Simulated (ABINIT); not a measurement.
Crystal: TiPd.

```
Pd Ti
1.0
     3.18000    0.00000    0.00000
     0.00000    3.18000    0.00000
     0.00000    0.00000    3.18000
Pd Ti
1 1
Direct
  0.00000 0.00000 0.00000
  0.50000 0.50000 0.50000
```

Base run:

```yaml
Program: ABINIT 10.8.3 (patched build)
Functional: PBEsol
Potentials_or_basis: PseudoDojo NC SR PBEsol v0.4.1 standard
Cutoff: 1034 eV
k_mesh: 6 × 6 × 6
Occupations: fermi-dirac, width 0.05 eV
Spin: no spin polarisation
```

Its results: pressure -7.7 GPa.

**Question.** The run is repeated on the same cell with these changes: k mesh from 6 × 6 × 6 to 12 × 12 × 12, shifted; occupations from fermi-dirac, width 0.05 eV to gaussian, width 0.2 eV. What comes out?

**Answer.** Pressure -7.2 GPa.

Run times: of two timed runs behind this (inputs of 2 atoms), the shorter took 24 s of wall time and the longer 3.5 min, on one thread of AMD EPYC 9R45 (Zen 5). Among them: PBEsol single point, 24 s. The hosts were shared with other jobs.
